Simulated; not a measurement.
The system is Fe.

```xyz
1
Lattice="0.0000 1.9417 1.9651 1.4984 0.0000 1.9651 1.4984 1.9417 0.0000" Properties=species:S:1:pos:R:3 pbc="T T T"
Fe    0.0000    0.0000    0.0000
```

Base run:

```yaml
Program: an electronic-structure code
Functional: PBEsol
Potentials_or_basis: built-in PAW
Cutoff: "420 eV (not typed: the program's choice for these potentials)"
k_mesh: 11 × 11 × 11
Occupations: fermi-dirac, width 0.05 eV
Spin: collinear spin, ferromagnetic start
Starting_moments: "[3.8] μB"
Fixed_moment: 3.8 μB
```

Its results: pressure 47.7 GPa; site moments Fe +3.51 μB.

The run is repeated on the same cell with these changes: fixed moment from 3.8 μB to 2.2 μB; moments at the start from [3.8] to [2.2]. What comes out?

Pressure -10.1 GPa; site moments Fe +2.23 μB.

Caveats: the total moment is fixed, so each spin has its own Fermi level; the PAW data sets come from PBE, with cores solved anew for the run's functional, which leaves a small shift of forces and pressure; the thresholds are loose for stress; the pressure on the cell as given is tens of GPa (some runs).

Time and hardware: of two timed runs behind this (PBEsol single point), the shorter needed 3.7 s of wall time and the longer 3.9 s, on 2 threads of AMD EPYC 7R43 (Zen 3). The hosts were shared with other jobs. The program was a development build.
